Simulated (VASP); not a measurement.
# GaP (P6_3mc) in VASP: settings compared

Aim: see how the results for GaP move with the level of theory and the settings. Levels: PBE, PBE+D3, PBE+D3(BJ), PBE+D4. Tasks: single point, relaxation of cell and atoms.

Everything below comes from runs of VASP 6.6.1. Logs are shortened: lines on timing, memory, paths and dates and some standing lists are left out, and cuts for length are marked.

### Step 1. The structure

The structure is hexagonal, space group P6_3mc (No. 186). Conventional cell: a = 3.842 Å, b = 3.842 Å, c = 6.333 Å, α = 90.00°, β = 90.00°, γ = 120.00°. Ga (site symmetry 3m) is surrounded by 4 P at 2.36 to 2.37 Å. P (site symmetry 3m) is surrounded by 4 Ga at 2.36 to 2.37 Å.

Measurements of this composition are mostly on another form, of space group No. 216.

### Step 2. Single point, PBE

The input, INCAR:

```
SYSTEM = GaP
ALGO     = Normal         ! electronic algorithm
EDIFF    = 1E-6           ! SCF threshold, eV
ENCUT    = 520            ! plane-wave cutoff, eV
GGA      = PE             ! functional
ISIF     = 2              ! what is computed and relaxed
ISMEAR   = 0              ! smearing method
LASPH    = .TRUE.         ! aspherical terms in the spheres
LCHARG   = .FALSE.        ! write CHGCAR
LREAL    = .FALSE.        ! projectors in reciprocal space
LWAVE    = .FALSE.        ! write WAVECAR
NELM     = 100            ! most SCF steps
PREC     = Accurate       ! precision mode
SIGMA    = 0.028000000000000004 ! smearing width, eV
```

The input, KPOINTS:

```
k-points
0
G
  8 8 4
  0 0 0
```

The input, POSCAR:

```
GaP
1.0
    3.8417188846      0.0000000000      0.0000000000
   -1.9208594423      3.3270261483      0.0000000000
    0.0000000000      0.0000000000      6.3329327300
Ga P
2 2
Direct
    0.3333333333      0.6666666667      0.0000544900
    0.6666666667      0.3333333333      0.5000544900
    0.3333333333      0.6666666667      0.3739455100
    0.6666666667      0.3333333333      0.8739455100
```

Potentials or basis: VASP PAW PBE potentials, release 64 (Ga_d, P).

On the command line:

```console
> cat potpaw_PBE.64/Ga_d/POTCAR potpaw_PBE.64/P/POTCAR > POTCAR
> mpirun -np 1 vasp_std > vasp.out
```

OUTCAR:

```text
SYSTEM = GaP
   EDIFF = 1E-6
   ENCUT = 520
   GGA = PE
   ISIF = 2
   ISMEAR = 0
   LASPH = .TRUE.
   LREAL = .FALSE.
   NELM = 100
   PREC = Accurate

 ion  position               nearest neighbor table
   1  0.333  0.667  0.000-   4 2.36   4 2.36   4 2.36   3 2.37
   2  0.667  0.333  0.500-   3 2.36   3 2.36   3 2.36   4 2.37
   3  0.333  0.667  0.374-   2 2.36   2 2.36   2 2.36   1 2.37
   4  0.667  0.333  0.874-   1 2.36   1 2.36   1 2.36   2 2.37

  LATTYP: Found a hexagonal cell.
 ALAT       =     3.8417188846
 C/A-ratio  =     1.6484633364

  Lattice vectors:

 A1 = (   3.8417188846,   0.0000000000,   0.0000000000)
 A2 = (  -1.9208594423,   3.3270261483,   0.0000000000)
 A3 = (   0.0000000000,   0.0000000000,   6.3329327300)

Analysis of symmetry for initial positions (statically):
=====================================================================
 Subroutine PRICEL returns:
 Original cell was already a primitive cell.

 Routine SETGRP: Setting up the symmetry group for a
 hexagonal supercell.

 Subroutine GETGRP returns: Found 12 space group operations
 (whereof  6 operations were pure point group operations)
 out of a pool of 24 trial point group operations.

The static configuration has the point symmetry C_3v.
 The point group associated with its full space group is C_6v.

Analysis of symmetry for dynamics (positions and initial velocities):
=====================================================================
 Subroutine PRICEL returns:
 Original cell was already a primitive cell.

 Routine SETGRP: Setting up the symmetry group for a
 hexagonal supercell.

 Subroutine GETGRP returns: Found 12 space group operations
 (whereof  6 operations were pure point group operations)
 out of a pool of 24 trial point group operations.

The dynamic configuration has the point symmetry C_3v.
 The point group associated with its full space group is C_6v.

 Subroutine INISYM returns: Found 12 space group operations
 (whereof  6 operations are pure point group operations),
 and found     1 'primitive' translations

----------------------------------------------------------------------------------------

                                     Primitive cell

  volume of cell :      80.9444

  direct lattice vectors                    reciprocal lattice vectors
     3.841718885  0.000000000  0.000000000     0.260300150  0.150284361  0.000000000
    -1.920859442  3.327026148  0.000000000     0.000000000  0.300568723  0.000000000
     0.000000000  0.000000000  6.332932730     0.000000000  0.000000000  0.157904725

  length of vectors
     3.841718885  3.841718885  6.332932730     0.300568723  0.300568723  0.157904725

  position of ions in fractional coordinates (direct lattice)
     0.333333333  0.666666667  0.000054490
     0.666666667  0.333333333  0.500054490
     0.333333333  0.666666667  0.373945510
     0.666666667  0.333333333  0.873945510

  ion indices of the primitive-cell ions
   primitive index   ion index
                 1           1
                 2           2
                 3           3
                 4           4

----------------------------------------------------------------------------------------

 KPOINTS: k-points

Automatic generation of k-mesh.
 Grid dimensions read from file:
 generate k-points for:    8    8    4

 Generating k-lattice:

  Cartesian coordinates                     Fractional coordinates (reciprocal lattice)
     0.032537519  0.018785545  0.000000000     0.125000000 -0.000000000  0.000000000
     0.000000000  0.037571090  0.000000000     0.000000000  0.125000000  0.000000000
     0.000000000  0.000000000  0.039476181     0.000000000  0.000000000  0.250000000

  Length of vectors
     0.037571090  0.037571090  0.039476181

  Shift w.r.t. Gamma in fractional coordinates (k-lattice)
     0.000000000  0.000000000  0.000000000

 Subroutine IBZKPT returns following result:
 ===========================================

 Found     30 irreducible k-points:

 Following reciprocal coordinates:
            Coordinates               Weight
  0.000000  0.000000  0.000000      1.000000
  0.125000  0.000000  0.000000      6.000000
  0.250000  0.000000  0.000000      6.000000
  0.375000  0.000000  0.000000      6.000000
  0.500000  0.000000  0.000000      3.000000
  0.125000  0.125000  0.000000      6.000000
[... 16 lines left out ...]
  0.250000  0.000000  0.500000      6.000000
  0.375000  0.000000  0.500000      6.000000
 [... further k-points ...]
   k-points           NKPTS =     30   k-points in BZ     NKDIM =     30   number of bands    NBANDS=     22
   number of dos      NEDOS =    301   number of ions     NIONS =      4
   total plane-waves  NPLWV =  43200
   dimension x,y,z NGX =    30 NGY =   30 NGZ =   48
   dimension x,y,z NGXF=    60 NGYF=   60 NGZF=   96
   ions per type =               2   2
   NGX,Y,Z   is equivalent  to a cutoff of  12.98, 12.98, 12.60 a.u.
   NGXF,Y,Z  is equivalent  to a cutoff of  25.96, 25.96, 25.20 a.u.
 SYSTEM =  GaP
   PREC   = accura    normal or accurate (medium, high low for compatibility)
   ISTART =      0    job   : 0-new  1-cont  2-samecut
   ICHARG =      2    charge: 1-file 2-atom 10-const
   ISPIN  =      1    spin polarized calculation?
   LNONCOLLINEAR =      F non collinear calculations
   LSORBIT =      F    spin-orbit coupling
   LASPH  =      T    aspherical Exc in radial PAW
   ENCUT  =  520.0 eV  38.22 Ry    6.18 a.u.   7.14  7.14 11.78*2*pi/ulx,y,z
   NELM   =    100;   NELMIN=  2; NELMDL= -5     # of ELM steps
   EDIFF  = 0.1E-05   stopping-criterion for ELM
   LREAL  =      F    real-space projection
   EDIFFG = 0.1E-04   stopping-criterion for IOM
   NSW    =      0    number of steps for IOM
   IBRION =     -1    ionic relax: 0-MD 1-quasi-New 2-CG
   NFREE  =      0    steps in history (QN), initial steepest desc. (CG)
   ISIF   =      2    stress and relaxation
   ISYM   =      2    0-nonsym 1-usesym 2-fastsym
   POTIM  = 0.5000    time-step for ionic-motion
   TEBEG  =    0.0;   TEEND  =   0.0 temperature during run
   PSTRESS=    0.0 pullay stress
   NELECT =      36.0000    total number of electrons
   NUPDOWN=      -1.0000    fix difference up-down
   EMIN   =  10.00;   EMAX   =-10.00  energy-range for DOS
   EFERMI =   0.00;   METHOD = LEGACY
   ISMEAR =     0;   SIGMA  =   0.03  broadening in eV -4-tet -1-fermi 0-gaus
   EFERMI_NEDOS =   21; number of points for ismear=-14 and -15
   IALGO  =     38    algorithm
   IMIX   =      4    mixing-type and parameters
     AMIX     =   0.40;   BMIX     =  1.00
     AMIX_MAG =   1.60;   BMIX_MAG =  1.00
  volume/ion in A,a.u.               =      20.24       136.56
  Fermi-wavevector in a.u.,A,eV,Ry     =   1.249626  2.361451 21.246389  1.561566
  Thomas-Fermi vector in A             =   2.383658
   LORBIT       =      0    0 simple, 1 ext, 2 COOP (PROOUT), +10 PAW based schemes
   GGA     = PE    functional components
   LHFCALC =     F    Hartree Fock is set to
   AEXX    =    0.0000 exact exchange contribution
   IVDW    =     0    specifies the selected vdW correction
   LEPSILON=     F    determine dielectric tensor
   LRPA    =     F    only Hartree local field effects (RPA)
 non-spin polarized calculation
 Gauss-broadening in eV      SIGMA  =   0.03
  energy-cutoff  :      520.00
  volume of cell :       80.94
 maximum number of plane-waves:      2200
 NGX is ok and might be reduce to    30
   NGX = 15   NGY = 15   NGZ = 23

 number of electron      35.9999989 magnetization

 Free energy of the ion-electron system (eV)
  ---------------------------------------------------
  ext. energy  EPLUGINS =         0.00000000
  ---------------------------------------------------
  free energy    TOTEN  =       -18.19751768 eV

  energy without entropy =      -18.19751768  energy(sigma->0) =      -18.19751768

 E-fermi :   4.8981     XC(G=0):  -9.8292

 val. band max:        4.7532254758   @ k =   0.0000   0.0000   0.0000
 cond. band min:       6.1197187816   @ k =   0.0000   0.0000   0.0000
 fundamental gap:      1.3664933058
 Fermi energy:         4.8981460307

 k-point     1 :       0.0000    0.0000    0.0000
  band No.  band energies     occupation
      1      -9.9826      2.00000
      2      -9.9003      2.00000
      3      -9.8956      2.00000
      4      -9.8956      2.00000
      5      -9.8812      2.00000
      6      -9.8812      2.00000
[... 14 lines left out ...]
     21       8.4056      0.00000
     22       8.4056      0.00000

 k-point     2 :       0.1250    0.0000    0.0000
  band No.  band energies     occupation
      1      -9.9870      2.00000
      2      -9.9108      2.00000
      3      -9.8953      2.00000
      4      -9.8909      2.00000
      5      -9.8756      2.00000
      6      -9.8751      2.00000
[... 14 lines left out ...]
     21       8.4039      0.00000
     22       8.7823      0.00000

 k-point     3 :       0.2500    0.0000    0.0000
  band No.  band energies     occupation
      1      -9.9987      2.00000
      2      -9.9432      2.00000
      3      -9.8856      2.00000
      4      -9.8812      2.00000
      5      -9.8610      2.00000
      6      -9.8608      2.00000
[... 14 lines left out ...]
     21       9.0558      0.00000
     22       9.3487      0.00000
[... 476 lines left out ...]
 k-point    23 :       0.2500    0.0000    0.5000
  band No.  band energies     occupation
      1      -9.9713      2.00000
      2      -9.9713      2.00000
      3      -9.8736      2.00000
      4      -9.8736      2.00000
      5      -9.8709      2.00000
      6      -9.8709      2.00000
[... 14 lines left out ...]
     21       9.1738      0.00000
     22       9.1738      0.00000

 k-point    24 :       0.3750    0.0000    0.5000
  band No.  band energies     occupation
      1      -9.9905      2.00000
      2      -9.9905      2.00000
      3      -9.8666      2.00000
      4      -9.8666      2.00000
      5      -9.8601      2.00000
      6      -9.8601      2.00000
[... 14 lines left out ...]
     21       8.2346      0.00000
     22       8.2346      0.00000

 [... further k-points ...]

------------------------ aborting loop because EDIFF is reached ----------------------------------------

  FORCE on cell =-STRESS in cart. coord.  units (eV):
  Direction    XX          YY          ZZ          XY          YZ          ZX
  --------------------------------------------------------------------------------------
  -------------------------------------------------------------------------------------
  Total        1.2176784      1.2176784      1.2029178      0.0000000     -0.0000000     -0.0000000
  in kB       24.1021903     24.1021903     23.8100264      0.0000000     -0.0000000     -0.0000000
  external PRESSURE =      24.0048023 kB  Pullay stress =       0.0000000 kB

 VOLUME and BASIS-vectors are now :
 -----------------------------------------------------------------------------
  energy-cutoff  :      520.00
  volume of cell :       80.94
      direct lattice vectors                 reciprocal lattice vectors
     3.841718885  0.000000000  0.000000000     0.260300150  0.150284361  0.000000000
    -1.920859442  3.327026148  0.000000000     0.000000000  0.300568723  0.000000000
     0.000000000  0.000000000  6.332932730     0.000000000  0.000000000  0.157904725

 POSITION                                       TOTAL-FORCE (eV/Angst)
 -----------------------------------------------------------------------------------
     -0.00000      2.21802      0.00035         0.000000     -0.000000      0.002317
      1.92086      1.10901      3.16681        -0.000000      0.000000      0.002317
     -0.00000      2.21802      2.36817        -0.000000      0.000000     -0.002317
      1.92086      1.10901      5.53464         0.000000     -0.000000     -0.002317
 -----------------------------------------------------------------------------------
    total drift:                               -0.000000     -0.000000     -0.000545

  FREE ENERGIE OF THE ION-ELECTRON SYSTEM (eV)
  ---------------------------------------------------
  free  energy   TOTEN  =       -18.1975176836 eV

  energy  without entropy=      -18.1975176836  energy(sigma->0) =      -18.19751768
```

Run time: 34 s. Hardware: 1 thread of Intel Xeon Platinum 8488C (Sapphire Rapids), shared host; peak memory 0.21 GiB.

Results:

| Item | Value |
| --- | --- |
| Free energy | -18.1975 eV |
| Pressure | 2.4 GPa |
| Band gap on the k mesh | 1.37 eV, direct |

Forces in eV/Å, atoms in the order of the input:
```
Ga   0.000  0.000  0.002
Ga   0.000  0.000  0.002
P    0.000  0.000 -0.002
P    0.000  0.000 -0.002
```

### Step 3. Relaxation of cell and atoms, PBE+D3

The input, INCAR:

```
  PREC = Accurate
  ENCUT = 600
  EDIFF = 1E-6
  ISMEAR = -1
  SIGMA = 0.05
  LREAL = False
  LASPH = True
  NELM = 80
  ALGO = Normal
  ISIF = 3
  LWAVE = False
  LCHARG = False
  GGA = PE
  IVDW = 11
  IBRION = 2
  NSW = 40
  EDIFFG = -0.02
```

The input, KPOINTS:

```
Automatic mesh
0
Gamma
  8 8 4
```

POSCAR is that of step 2.

Potentials or basis: VASP PAW PBE potentials, release 64 (Ga_d, P).

On the command line:

```console
> cat potpaw_PBE.64/Ga_d/POTCAR potpaw_PBE.64/P/POTCAR > POTCAR
> mpirun -np 1 vasp_std > vasp.out
```

OUTCAR:

```text
PREC = Accurate
   ENCUT = 600
   EDIFF = 1E-6
   ISMEAR = -1
   LREAL = False
   LASPH = True
   NELM = 80
   ISIF = 3
   GGA = PE
   IVDW = 11
   IBRION = 2
   NSW = 40
   EDIFFG = -0.02
 IVDW          = 11

 ion  position               nearest neighbor table
   1  0.333  0.667  0.000-   4 2.36   4 2.36   4 2.36   3 2.37
   2  0.667  0.333  0.500-   3 2.36   3 2.36   3 2.36   4 2.37
   3  0.333  0.667  0.374-   2 2.36   2 2.36   2 2.36   1 2.37
   4  0.667  0.333  0.874-   1 2.36   1 2.36   1 2.36   2 2.37

  LATTYP: Found a hexagonal cell.
 ALAT       =     3.8417188846
 C/A-ratio  =     1.6484633364

  Lattice vectors:

 A1 = (   3.8417188846,   0.0000000000,   0.0000000000)
 A2 = (  -1.9208594423,   3.3270261483,   0.0000000000)
[... 185 lines left out ...]

------------------------ aborting loop because EDIFF is reached ----------------------------------------

 Edisp (eV)   -0.79915

 E8    (eV) :    -0.4540
[... 75 lines left out ...]
--------------------------------------- Ionic step        3  -------------------------------------------

 number of electron      36.0000006 magnetization

 Free energy of the ion-electron system (eV)
  ---------------------------------------------------
  ext. energy  EPLUGINS =         0.00000000
  ---------------------------------------------------
  free energy    TOTEN  =       -18.20872567 eV

  energy without entropy =      -18.20872564  energy(sigma->0) =      -18.20872565

 E-fermi :   5.3238     XC(G=0):  -9.7772

 val. band max:        4.6384319109   @ k =   0.0000   0.0000   0.0000
 cond. band min:       5.9813476292   @ k =   0.0000   0.0000   0.0000
 fundamental gap:      1.3429157183
 Fermi energy:         5.3238226501

 k-point     1 :       0.0000    0.0000    0.0000
  band No.  band energies     occupation
      1     -10.0767      2.00000
      2      -9.9985      2.00000
      3      -9.9940      2.00000
      4      -9.9940      2.00000
      5      -9.9801      2.00000
      6      -9.9801      2.00000
[... 589 lines left out ...]
     21       8.1210      0.00000
     22       8.1210      0.00000

 [... further k-points ...]

------------------------ aborting loop because EDIFF is reached ----------------------------------------

 Edisp (eV)   -0.79040

 E8    (eV) :    -0.4490
[... 27 lines left out ...]
  FREE ENERGIE OF THE ION-ELECTRON SYSTEM (eV)
  ---------------------------------------------------
  free  energy   TOTEN  =       -18.9991261571 eV

  energy  without entropy=      -18.9991261287  energy(sigma->0) =      -18.99912614

 reached required accuracy - stopping structural energy minimisation
```

It took 93 s on 1 thread of Intel Xeon Platinum 8488C (Sapphire Rapids), shared host; peak memory 0.27 GiB.

What came out:

```yaml
Free_energy: -18.9991 eV
Relaxed_volume: 20.47 Å³/atom
Relaxed_cell: a = 3.856 Å, b = 3.856 Å, c = 6.359 Å, α = 90.00°, β = 90.00°, γ = 120.00°
Space_group_after_relaxing_to_0.05_Å: P6_3mc (No. 186)
Energy_gained_by_relaxing: 0.6 meV/atom
Ionic_steps: 3
Pressure_after_relaxing: 0.0 GPa
Largest_force_after_relaxing: 0.004 eV/Å
Band_gap_on_the_k_mesh: 1.34 eV, direct
Dispersion_energy_per_atom: -0.198 eV
```

Forces in eV/Å, atoms in the order of the input:
```
Ga   0.000  0.000  0.004
Ga   0.000  0.000  0.004
P    0.000  0.000 -0.004
P    0.000  0.000 -0.004
```

Step by step:
| step | energy change (eV) | largest force (eV/Å) | pressure (GPa) | volume (Å³) |
| --- | --- | --- | --- | --- |
| 1 | 0.0000 | 0.0118 | 0.87 | 80.94 |
| 2 | -0.0021 | 0.0001 | -0.36 | 82.23 |
| 3 | -0.0026 | 0.0039 | 0.04 | 81.87 |

Final structure:
```cif
data_structure
_symmetry_space_group_name_H-M 'P 1'
_symmetry_Int_Tables_number 1
_cell_length_a 3.8556
_cell_length_b 3.8556
_cell_length_c 6.3594
_cell_angle_alpha 90.000
_cell_angle_beta 90.000
_cell_angle_gamma 120.000
_cell_volume 81.87
loop_
_atom_site_label
_atom_site_type_symbol
_atom_site_fract_x
_atom_site_fract_y
_atom_site_fract_z
_atom_site_occupancy
Ga1 Ga 0.33333 0.66667 0.00012 1
Ga2 Ga 0.66667 0.33333 0.50012 1
P1 P 0.33333 0.66667 0.37388 1
P2 P 0.66667 0.33333 0.87388 1
```

Levels at points of the mesh, in eV from the valence-band top:
```csv
k point,band 14,band 15,band 16,band 17,band 18,band 19,band 20,band 21,band 22
"(0.00, 0.00, 0.00)",-1.22,-1.22,-0.19,0.00,0.00,1.34,1.74,3.66,3.66
"(0.50, 0.00, 0.00)",-5.64,-4.15,-2.71,-2.43,-1.19,1.54,2.84,3.80,4.64
"(0.00, 0.00, 0.50)",-4.00,-0.69,-0.69,-0.69,-0.69,2.11,2.11,4.42,4.42
"(0.50, 0.00, 0.50)",-6.66,-2.16,-2.16,-2.07,-2.07,1.68,1.68,3.05,3.05
```

(Continued in part 2 of 2.)
